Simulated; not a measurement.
One structure, 4 elements: AgF, AgCl, AgBr, AgI

Plane-wave DFT with scalar-relativistic PAW potentials, cutoff 420 eV, Γ-centred meshes chosen by cell and gap, Gaussian smearing with energies taken to zero width. Every cell was relaxed (cell and atoms) in a run of its own, within the symmetry of its start. Functional: PBE.

All members share space group Fm-3m and the same sites; only the element on one set of sites changes (F, Cl, Br, I). Members needn't be the stable form of their composition. Energies over the elements, where given, are against the elements' standard states in the same functional (H₂, N₂, O₂ and halogens uncorrected, Hg as a solid). The first member:

Space group Fm-3m (No. 225). a = 5.022 Å, b = 5.022 Å, c = 5.022 Å, α = 90.00°, β = 90.00°, γ = 90.00°
| atom | site | symmetry | x | y | z |
| --- | --- | --- | --- | --- | --- |
| Ag | 4a | m-3m | 0.0000 | 0.0000 | 0.0000 |
| F | 4b | m-3m | 0.5000 | 0.0000 | 0.0000 |

```csv
compound,V (Å³/atom),a (Å),gap on mesh (eV),energy over elements (eV/atom)
AgF,15.83,5.022,0.00,-0.929
AgCl,22.09,5.612,0.92,-0.452
AgI,29.20,6.159,0.72,-0.180
```

Predict the member with Br.

V (Å³/atom) 24.92, a (Å) 5.842, gap on mesh (eV) 0.69, energy over elements (eV/atom) -0.317. Interpolating linearly in period between Cl and I would give 25.65 Å³/atom (2.9 % too large) and a gap of 0.82 eV, with -0.316 eV/atom over the elements. Over the whole series the volume grows at each step down the group; a gap opens only for Cl, Br, I (gaps under about 0.1 eV aren't resolved; a zero can be real, or an error of the semilocal functional, which closes small gaps); binding against the elements weakens. Less electronegative, larger anions gain less from charge transfer and lattice energy, in line with the weaker binding.

Spin-orbit coupling is left out, which matters for the bands of heavy elements.

Run times: 9 timed runs behind this took 1.6 to 13 s of wall time each (median 4.6 s), on 1 to 4 threads of various Arm Neoverse and Intel Xeon processors (where recorded). Some hosts were shared, so the times are rough. The program was a development build.
